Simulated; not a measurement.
# BaF2 (Frankdicksonite) (Fm-3m): notebook

The runs below take BaF2 (Frankdicksonite) through relaxation of cell and atoms, with BLYP, PBE.

Program: an electronic-structure code. These are calculated values, not measurements. Logs are shortened: lines on timing, memory, paths and dates and some standing lists are left out, and cuts for length are marked.

## (1) The crystal as given

The structure is cubic, space group Fm-3m (No. 225). The conventional cell has a = 6.200 Å, b = 6.200 Å, c = 6.200 Å, α = 90.00°, β = 90.00°, γ = 90.00°. Ba (site symmetry m-3m) has 8 F at 2.68 Å as nearest neighbours. Around F (site symmetry -43m) lie 4 Ba at 2.68 Å.

## (2) Relaxation of cell and atoms, BLYP

Contents of input.yaml:

```yaml
crystal:
  lattice:
    - [0.0, 3.10005, 3.10005]
    - [3.10005, 0.0, 3.10005]
    - [3.10005, 3.10005, 0.0]
  atoms:
    - { symbol: Ba, position: [0.0, 0.0, 0.0] }
    - { symbol: F, position: [0.75, 0.75, 0.75] }
    - { symbol: F, position: [0.25, 0.25, 0.25] }
hamiltonian:
  xc: blyp
  pseudopotentials: { kind: paw }
kpoints:
  mp_grid: { grid: [8, 8, 8] }
scf:
  occupations: { method: fermi_dirac, width: 0.05 }
output:
  forces: true
  stress: true
  eigenvalues: true
  write_density: true
  write_potential: true
  elf: true
  volumetric_format: npy
relax:
  f_tol: 0.01
  max_steps: 40
  cell: { stress_tol: 0.05 }
```

Potentials or basis: built-in PAW.

Launch:

```bash
> dft run input.yaml --threads 2 --pin off --max-ram 5632MiB --backend cpu --events-out ev --progress --plain --runs-dir out
```

Standard output:

```text
Warning: RAYON_NUM_THREADS=2 ignored (pool sized by the plan → 2); use --threads N
Engine: dft, aarch64-unknown-linux-gnu
Pseudopotentials: kind: paw
Pseudopotential: Ba, paw, valence charge 10, recommended cutoff 420 eV (normal), Ba.paw
Pseudopotential: F, paw, valence charge 7, recommended cutoff 420 eV (normal), F.paw
Functional definition: BLYP
  parameter beta = 0.0042
  parameter a = 0.04918
  parameter b = 0.132
  parameter c = 0.2533
  parameter d = 0.349
  exchange = b88_x(beta = beta)
  correlation = lyp_c(a = a, b = b, c = c, d = d)
Crystal: 3 atoms, lattice volume = 59.585 Å³
Basis set: ecut = 420 eV, 1211 PW (Γ), exchange–correlation on 60×60×60 points (8 copies of the dense FFT grid, shifted against one another)
Bands: 16, of which v1, the nominal top of the filled ones, is band 12 counted from 1 (11 counted from 0)
Symmetry: 48 space group operations
Space group: Fm-3m (ITA 225), of the structure as read, at distance tolerance 3.9e-5 Å
k-points: 29 of 512
Non-local potential: Ba, projectors of the file, l = 0: 3, l = 1: 2, l = 2: 2, l = 3: 2
Non-local potential: F, projectors of the file, l = 0: 2, l = 1: 2, l = 2: 1
PAW form: soft (Blöchl's): semilocal exchange-correlation on the pseudo side does not see the compensation charge
PAW frozen core: Ba, regenerated for the run's functional, and the local potential with it (the file was generated under x = pbe(κ = 0.804, μ = 0.2195149727645171), c = pbe(β = 0.06672455060314922))
PAW frozen core: F, regenerated for the run's functional, and the local potential with it (the file was generated under x = pbe(κ = 0.804, μ = 0.2195149727645171), c = pbe(β = 0.06672455060314922))
PAW one-centre angular grid: Ba, 194 points (default); XC on 64 Gauss nodes
PAW one-centre angular grid: F, 110 points (default); XC on 64 Gauss nodes
Initial density: superposition of atomic densities (neutral atoms: chi_scale 0, normalization atom), corrected by the library's trained network
Initial wavefunctions: pseudopotential atomic-orbital guess
Functional: x = b88, c = lyp
SCF iter   1: F=—  HF=-7596.417612 eV  |F-HF|=—  |Δ(HF+E_count)|=         —  Δρ=1.03e-2  dr2=3.23e-2  ethr=1.77e-3  ⟨swp⟩=7.5  Hψ=3200  notcnv=0
preconditioner: auto → none  [insulator: Δε(μ)=7.019 eV  Ē_g=16.854 eV  σ=0.050 eV  W_gap=1.00  n_scr=14 (ndim 8)  ℏωp=23.6 eV  f_vac=0.138  D(μ)=0.00/eV (n_scr^D=0)  ε∞_Penn≈3.0]
SCF iter   2: F=—  HF=-7596.413415 eV  |F-HF|=—  |Δ(HF+E_count)|=   4.20e-3  Δρ=6.00e-3  dr2=1.55e-2  ethr=1.35e-4  ⟨swp⟩=2.2  Hψ=1137  notcnv=0
[... 82 lines left out ...]
preconditioner: auto → none  [insulator: Δε(μ)=6.645 eV  Ē_g=16.521 eV  σ=0.050 eV  W_gap=1.00  n_scr=14 (ndim 8)  ℏωp=22.9 eV  f_vac=0.144  D(μ)=0.00/eV (n_scr^D=0)  ε∞_Penn≈2.9]
SCF iter   2: F=—  HF=-7596.441990 eV  |F-HF|=—  |Δ(HF+E_count)|=   2.56e-4  Δρ=3.77e-5  dr2=5.57e-7  ethr=2.46e-9  ⟨swp⟩=2.1  Hψ=820  notcnv=0
SCF iter   3: F=—  HF=-7596.441990 eV  |F-HF|=—  |Δ(HF+E_count)|=   1.18e-7  Δρ=1.94e-5  dr2=2.98e-8  ethr=2.32e-9  ⟨swp⟩=2.0  Hψ=638  notcnv=0
SCF iter   4: F=—  HF=-7596.441990 eV  |F-HF|=—  |Δ(HF+E_count)|=   8.88e-9  Δρ=4.21e-6  dr2=6.15e-9  ethr=1.24e-10  ⟨swp⟩=2.7  Hψ=794  notcnv=0
SCF iter   5: F=—  HF=-7596.441990 eV  |F-HF|=—  |Δ(HF+E_count)|=   1.31e-9  Δρ=6.48e-7  dr2=1.41e-10  ethr=2.56e-11  ⟨swp⟩=2.0  Hψ=643  notcnv=0
SCF iter   6: F=-7596.441990 eV  HF=-7596.441990 eV  |F-HF|=5.46e-12  |Δ(HF+E_count)|=  6.73e-11  Δρ=1.42e-7  dr2=7.19e-12  ethr=1.00e-12  ⟨swp⟩=6.6  Hψ=2488  notcnv=0
SCF 8 converged in 6 iterations: F = -7596.441990 eV  dr2 = 7.19e-12
relax step   8: F+E_penalty+E_count = -7596.44198994 eV  Δ(F+E_penalty+E_count) = -1.235e-3 eV  max|allowed force component| = 5.435e-17 eV/Å  Δτ_max = 0.0000 Å  P = +0.017 GPa  Ω = 62.996 Å³  stress off target by 1.67e-2 GPa  SCF on the basis re-selected at this cell (its energy is not comparable with the rows above)  (6 SCF iters)
basis re-selected at this cell: Δ(F+E_penalty+E_count) = -1.235e-3 eV, ΔP = +0.016 GPa vs the last step (what re-selecting the basis moved, of the pressure what is left beyond the Pulay correction that the steps carried, after the strain that the cell walked since its last selection, with what the two solves' SCF thresholds leave and, on support functions, any second-order correction that the steps lacked; it is no measure of the basis error at this ecutwfc). This SCF's stress stands 1.67e-2 GPa from its target on what of the cell is left free (relax.cell.stress_tol is 5.00e-2 GPa) and its largest allowed force component is 5.44e-17 eV/Å (relax.f_tol is 1.00e-2 eV/Å): within both
SCF converged after 6 iterations
Free energy (F): -7596.441990 eV
Harris-Foulkes:  -7596.441990 eV  (|F-HF|=5.46e-12)
Internal energy: -7596.441990 eV  (E = F + TS)
E sigma→0 (E₀):  -7596.441990 eV
Fermi energy:    6.263457 eV
--- Per-component energies (eV) ---
  E_band       = -108.504657
  E_kinetic    = 581.445359
  E_local      = -1591.746319  (includes V_loc(G=0)·N_el)
  E_nonlocal   = 205.217878
  E_hartree    = 601.583841
  E_xc         = -325.928962
  E_vxc        = -337.290267  (∫ρ·V_xc dr)
  E_paw        = -5654.617046  (= ΣΔE_a)
  E_vpaw       = -169.303035  (= ΣTr[D̂ρ^β])
  E_aug_tail   = 0.004128  (compensation charges beyond the density's cutoff)
  E_ewald      = -1412.487053
  E_core_change = 0.086183  (= ΣΔE_core)
  E_smearing   = -0.000000  (= −TS)
  E_closure    = 0.000000  (closes the sum)
  Σ components = -7596.441990   (vs F -7596.441990, Δ=0.00e0)
--- Forces (eV/Å), atoms counted from 1 ---
  atom   1  Ba     0.00000000    -0.00000000     0.00000000
  atom   2  F     -0.00000000    -0.00000000    -0.00000000
  atom   3  F      0.00000000     0.00000000     0.00000000
  max |Σ_I F_I| component: 2.31e-17 eV/Å
--- Stress (GPa, compression-positive) ---
        0.016686       0.000000       0.000000
        0.000000       0.016686       0.000000
        0.000000       0.000000       0.016686
  P = ⅓ Tr σ = 0.0167 GPa (0.167 kbar)
--- Band table (eV; the first three rows and the last of 29) ---
  k-point 0: bands = ["-20.2647", "-15.9311", "-15.9276", "-5.1234", "-5.1234", "-5.1234", "1.5114", "1.5114", "1.5114", "2.7441", "2.7441", "2.7441", "9.4588", "11.9541", "11.9541", "13.9390"]
  k-point 1: bands = ["-20.2433", "-15.9586", "-15.9391", "-5.1471", "-5.1429", "-5.1429", "1.5689", "1.5689", "1.6488", "2.6475", "2.7244", "2.7244", "9.7946", "11.9314", "11.9314", "13.7475"]
  k-point 2: bands = ["-20.1903", "-16.0270", "-15.9663", "-5.1997", "-5.1890", "-5.1890", "1.7039", "1.7039", "1.9837", "2.4472", "2.6821", "2.6821", "10.5780", "11.8997", "11.8997", "13.3248"]
  k-point 28: bands = ["-20.0590", "-16.1120", "-16.1120", "-5.4539", "-5.2221", "-5.2221", "1.7125", "2.2238", "2.4921", "2.4921", "2.5780", "2.6572", "10.3456", "12.4544", "12.5336", "12.5336"]
--- Relaxed structure (6 steps of the walk, 5 accepted, 2 SCFs on fresh bases) ---
  F+E_penalty+E_count = -7596.44198994 eV   max|allowed force component| = 5.435e-17 eV/Å   (the final SCF, on the basis selected at the relaxed cell)
  cell:  # Å, volume = 62.9958 Å³
    - [8.21628740896833e-34, 3.158109713421575, 3.158109713421575]
    - [3.158109713421575, 1.1591971368913275e-33, 3.158109713421575]
    - [3.158109713421575, 3.158109713421575, 3.503068272615718e-34]
  atoms:
    - { symbol: Ba, position: [1.7732404401150678e-34, -1.3215208358873138e-34, -1.7761391034461815e-34] }
    - { symbol: F, position: [0.7500000000000001, 0.7500000000000001, 0.7500000000000001] }
    - { symbol: F, position: [0.25000000000000006, 0.25000000000000006, 0.25000000000000006] }
```

rho_z.tsv:

```text
# z_ang	rho[e/angstrom^3]
# format = dft-planar-average/11
# lattice	0.000000000	3.158109713	3.158109713
# lattice	3.158109713	0.000000000	3.158109713
# lattice	3.158109713	3.158109713	0.000000000
# sites	3
# site	56	-0.000000000	-0.000000000	0.000000000
# site	9	4.737164570	4.737164570	4.737164570
# site	9	1.579054857	1.579054857	1.579054857
0.000000	3.435185e-1
0.148875	3.507842e-1
0.297749	3.727732e-1
0.446624	4.124589e-1
0.595499	4.744439e-1
0.744374	5.522011e-1
[... 22 lines left out ...]
4.168492	3.727732e-1
4.317367	3.507842e-1
```

Run time: 9.9 s. Hardware: 2 threads of Arm Neoverse V1, shared host; peak memory 0.34 GiB.

What came out:

```yaml
Free_energy: -7596.4420 eV
Relaxed_volume: 21.00 Å³/atom
Relaxed_cell: a = 4.466 Å, b = 4.466 Å, c = 4.466 Å, α = 60.00°, β = 60.00°, γ = 60.00°
Space_group_after_relaxing_to_0.05_Å: Fm-3m (No. 225)
Energy_gained_by_relaxing: 11.0 meV/atom
Ionic_steps: 7
Pressure_after_relaxing: 0.0 GPa
Band_gap_on_the_k_mesh: 6.64 eV, indirect (least direct gap 6.71 eV)
```

Step by step:
| step | energy change (eV) | largest force (eV/Å) | volume (Å³) |
| --- | --- | --- | --- |
| 1 | 0.0000 | 0.0000 | 59.58 |
| 2 | -0.0193 | 0.0000 | 62.76 |
| 3 | -0.0200 | 0.0000 | 62.57 |
| 4 | -0.0327 | 0.0000 | 62.57 |
| 5 | -0.0320 | 0.0000 | 62.93 |
| 6 | -0.0318 | 0.0000 | 63.00 |
| 7 | -0.0331 | 0.0000 | 63.00 |

Final structure:
```
CELL_PARAMETERS angstrom
0.00000 3.15811 3.15811
3.15811 0.00000 3.15811
3.15811 3.15811 0.00000
ATOMIC_POSITIONS crystal
Ba 0.00000 0.00000 0.00000
F 0.75000 0.75000 0.75000
F 0.25000 0.25000 0.25000
```

Levels at points of the mesh, in eV from the valence-band top:
```tsv
k point	band 9	band 10	band 11	band 12	band 13	band 14	band 15	band 16
(0.00, 0.00, 0.00)	-1.30	-0.07	-0.07	-0.07	6.64	9.14	9.14	11.13
(0.00, 0.00, -0.50)	-0.59	-0.35	-0.17	-0.17	8.93	9.09	9.09	9.44
(0.00, -0.50, -0.50)	-0.34	-0.28	-0.28	-0.11	7.27	8.92	10.50	11.72
```

Caveat: the plane-wave basis is chosen anew once the cell has moved, so the energies of steps on either side of that aren't comparable; the pressure holds a Pulay correction of +0.5 GPa for the finite cutoff; spin-orbit coupling is left out, which moves the levels of the heavy elements; the PAW data sets come from PBE, with cores solved anew for the run's functional, which leaves a small shift of forces and pressure.

(Part 1 of 2 ends here.)
